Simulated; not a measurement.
**SrTiO₃ (cubic perovskite sites, Pm-3m) by several functionals**

Measured values to be reproduced:
- lattice constant a: 3.9052 ± 0.0001 Å (cubic a, x=0, y=0; 300 K; powder XRD, Rietveld; ceramic; “Glass-like thermal conductivity in SrTiO₃ thermoelectrics induced by A-site vacancies”, 2014, arxiv:1411.0410)
- band gap: 3.77 eV (direct gap (M0 critical point); 300 K; spectroscopic ellipsometry, second-derivative fit; M0 critical-point fit energy of the direct edge at room temperature; includes electron-phonon renormalisation; not the indirect fundamental gap; “Optical probe of ferroelectric order in bulk and thin film perovskite titanates”, 2013, arxiv:1309.1245)
- ε∞: 5.1 (high-frequency dielectric constant from ellipsometry; ellipsometry; Temperature and photon energy of evaluation not stated in the passage; only very weak temperature dependence; “Optical probe of ferroelectric order in bulk and thin film perovskite titanates”, 2013, arxiv:1309.1245)

The calculated numbers come from a plane-wave code. No magnetic order and no zero-point or thermal motion.

The cell is a 5-atom cell of SrTiO₃ built on the cubic perovskite structure (relaxed group Pm-3m); cell and atoms were relaxed with r2SCAN. The symmetry is Pm-3m (No. 221, cubic); conventional cell a = 3.907 Å, 11.93 Å³ an atom. Around Sr lie 12 O at 2.76 Å; around Ti lie 6 O at 1.95 Å; around O lie 2 Ti at 1.95 Å and 4 Sr at 2.76 Å.

```cif
data_structure
_symmetry_space_group_name_H-M 'P 1'
_symmetry_Int_Tables_number 1
_cell_length_a 3.9069
_cell_length_b 3.9069
_cell_length_c 3.9069
_cell_angle_alpha 90.000
_cell_angle_beta 90.000
_cell_angle_gamma 90.000
_cell_volume 59.63
loop_
_atom_site_label
_atom_site_type_symbol
_atom_site_fract_x
_atom_site_fract_y
_atom_site_fract_z
_atom_site_occupancy
Sr1 Sr 0.00000 0.00000 0.00000 1
Ti1 Ti 0.50000 0.50000 0.50000 1
O1 O 0.50000 0.00000 0.50000 1
O2 O 0.50000 0.50000 0.00000 1
O3 O 0.00000 0.50000 0.50000 1
```

Relaxed lattice by functional, symmetry kept:
```tsv
functional	k mesh	a (Å)	volume (Å³/atom)
PBE	6×6×6	3.936	12.20
r2SCAN	6×6×6	3.907	11.93
PBEsol	6×6×6	3.891	11.78
```

Band edges at fixed r2SCAN geometry:
```tsv
level	k mesh	gap (eV)	kind	edges	least direct gap (eV)
PBE	6×6×6	1.88	indirect	R → Γ	2.23
PBE+SOC	6×6×6	1.87	indirect	R → Γ	2.20
r2SCAN	6×6×6	2.26	indirect	R → Γ	2.63
HSE06	4×4×4	3.32	indirect	R → Γ	3.70
PBE0	4×4×4	4.07	indirect	R → Γ	4.43
```
PBE: smearing of 0.02 eV; the others have fixed occupations.
Wave cutoffs: 420 eV, 500 eV (r2SCAN).

The HSE06 gap is indirect, 3.32 eV (R to Γ), below the direct gap of 3.70 eV at Γ. Spin-orbit coupling changes the PBE gap by -0.02 eV, to 1.87 eV; at Γ the threefold valence level splits into a fourfold and a twofold level 0.064 eV apart, the fourfold one on top.

r2SCAN covers 26 % of the step from PBE to HSE06. Spin-orbit coupling moves the least or the direct gap by up to 0.03 eV, so it can be left out where a tenth of an eV counts. Among these functionals the gap stays indirect.

r2SCAN (ground state on 6×6×6): The electronic dielectric tensor ε∞ is 5.64 in all directions. Born charges, averaged over directions: Sr +2.52, Ti +7.14, O -3.22 e. The program notes that the ground state's band table doesn't vouch for all the bands that the response reads.

On the PBEsol cell (a = 3.891 Å), with PBEsol: One optical level at Γ is imaginary (86i cm⁻¹, printed negative), so this structure is unstable at this level. The clamped-ion dielectric constant comes out as 6.31 in all directions. Born charges, averaged over directions: Sr +2.56, Ti +7.30, O -3.29 e. The program notes that the ground state's band table doesn't vouch for all the bands that the response reads.

Set against measured values:
- Lattice constant a, measured 3.9052 Å: PBE 3.936 (+0.8 %), r2SCAN 3.907 (0.0 %), PBEsol 3.891 (-0.4 %).
- Direct gap, measured 3.77 eV: PBE 2.23 (-1.54), PBE+SOC 2.20 (-1.57), r2SCAN 2.63 (-1.14), HSE06 3.70 (-0.07), PBE0 4.43 (+0.66) eV.
- ε∞, measured 5.1: r2SCAN gives 5.64 in all directions.
- ε∞, measured 5.1: PBEsol gives 6.31 in all directions.
The calculated lattice is static; the measured one holds thermal expansion and zero-point motion. Measured gaps include zero-point and thermal shifts, optical ones also the exciton binding, and spin-orbit coupling, which only the levels marked +SOC hold. Reports marked as nanostructured, strained, doped, implanted or mixed samples, and transport gaps, were set aside.

The meshes of the hybrids are coarse, so their gaps aren't converged to the digits shown.

Timing: 10 timed runs behind this took 1.6 to 21 s of wall time each (median 5.5 s), on 2 threads of AMD EPYC 7R13 (Zen 3), plus one NVIDIA H100 GPU for 5 of the runs. For example: PBE band structure (5 atoms), 1.6 s on 2 threads; r2SCAN single point (5 atoms), 2.4 s on 2 threads; PBE relaxation (5 atoms), 4.4 s on 2 threads; r2SCAN relaxation (5 atoms), 6.6 s on 2 threads; PBE0 single point (5 atoms), 20 s on one NVIDIA H100 GPU, with 2 threads; PBEsol phonon run, 21 s on one NVIDIA H100 GPU, with 2 threads. This isn't a like-for-like benchmark. The hosts were shared with other jobs. The program was a development build.
